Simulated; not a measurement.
RbBH₄ (F-43m) from a database structure, relaxed with r2SCAN, was run under altered settings. All numbers are computed, without spin polarisation but where a row says otherwise.

```xyz
6
Lattice="0.0000 3.4664 3.4664 3.4664 0.0000 3.4664 3.4664 3.4664 0.0000" Properties=species:S:1:pos:R:3 pbc="T T T"
Rb    0.0000    0.0000    0.0000
B     3.4664    3.4664    3.4664
H     4.1733    4.1733    4.1733
H     4.1733    2.7594    2.7594
H     2.7594    2.7594    4.1733
H     2.7594    4.1733    2.7594
```

The base run's other keys:
```yaml
kpoints:
  mp_grid: { grid: [4, 4, 4] }
hamiltonian:
  xc: hse06
scf:
  occupations: { method: fixed }
  n_extra_bands: 5
```

It takes 12 iterations with 1639 plane waves at 420 eV and 8 k points, and leaves a mean stress of +0.36 GPa. The gap over this mesh is 7.342 eV. It ran on 4 threads of Intel(R) Xeon(R) Processor @ 2.50GHz (Skylake/Cascade Lake), on a shared host.

Outcomes, with energy and stress as changes against the base:
```csv
setting,outcome,ΔF (meV/atom),Δ mean stress (GPa),gap on the mesh (eV),iterations,wall time
"PBE hybrid, exx coeff 1.0, omega 0.1 1/Å",converged,–,-1.5,12.744,18,37 s
scf.mixing.ndim: 30,converged,0.0,0.0,7.342,12,30 s
```
A dash marks a value that wasn't obtained or can't be compared. Stress is positive in compression. The base took 30 s.

- PBE hybrid, exx coeff 1.0, omega 0.1 1/Å. That is 100 % exact exchange, screened with ω = 0.1 1/Å, against HSE06's 25 % screened at 0.208 1/Å. The mean stress moves by -1.5 GPa and the gap on the mesh by +5.401 eV (to 12.744). Totals of different functionals aren't comparable. The program warns that on this mesh the truncation of the exchange isn't bounded, so part of the change can be an error of the mesh.

Within 1 meV an atom, 0.1 GPa and 0.005 eV of the base stay: scf.mixing.ndim: 30.

The program warns that its thresholds are loose for a hybrid's stress.

The meshes of the hybrids are coarse, so their gaps aren't converged to the digits shown.
